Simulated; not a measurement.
Pressure against volume: ScPd₃

Space group Pm-3m (No. 221). a = 3.969 Å, b = 3.969 Å, c = 3.969 Å, α = 90.00°, β = 90.00°, γ = 90.00°
```csv
atom,site,symmetry,x,y,z
Sc,1a,m-3m,0.0000,0.0000,0.0000
Pd,3c,4/mm.m,0.0000,0.5000,0.5000
```

The runs use the primitive cell with vectors (3.969, 0.000, 0.000), (0.000, 3.969, 0.000), (0.000, 0.000, 3.969) Å, to which the k mesh refers.

The geometry is COD entry 1523568, unchecked; take it as a test cell.

Spin polarisation is left out, and whether a magnetic state lies lower isn't shown here.

Levels of theory: DFT, PBEsol, all-electron LAPW, scalar-relativistic; DFT, PBEsol, PAW with the program's default frozen-core files, scalar-relativistic.

For LAPW: a Γ-centred 8×8×8 k mesh, Fermi–Dirac smearing of 0.05 eV, basis error target 1 meV/atom, no spin polarisation. PAW takes a cutoff of 420 eV at this cell (files made with PBE, cores remade for this functional). The runs share mesh, smearing and spin set-up. Plane-wave (PAW) pressures include the program's estimate of the Pulay term.

The cell above is scaled evenly, with fractional coordinates and shape held.

| V/V(cell) | V (Å³/atom) | P, LAPW (GPa) | P, PAW (GPa) |
| --- | --- | --- | --- |
| 0.9400 | 14.693 | 7.72 | 7.73 |
| 0.9800 | 15.318 | -0.05 | -0.03 |
| 1.0000 | 15.631 | -3.29 | -3.27 |
| 1.0100 | 15.787 | -4.77 | -4.75 |
| 1.0400 | 16.256 | -8.70 | -8.68 |

(1) What do Birch–Murnaghan fits to the pressures give?

Results:

(1) LAPW: V0 = 15.31 Å³/atom, B0 = 169 GPa, B0′ = 4.9; PAW: V0 = 15.32 Å³/atom, B0 = 168 GPa, B0′ = 4.9.

Time and hardware: 10 timed runs behind this (inputs of 4 atoms) needed 2.8 to 44 s of wall time each (median 22 s), on one thread of Intel Xeon 6975P-C (Granite Rapids). Launch command: `dft run input.yaml --threads 1 --pin off --max-ram 4096MiB --backend cpu --events-out ev --progress --plain --runs-dir out`. The hosts were shared, and the program was a development build.
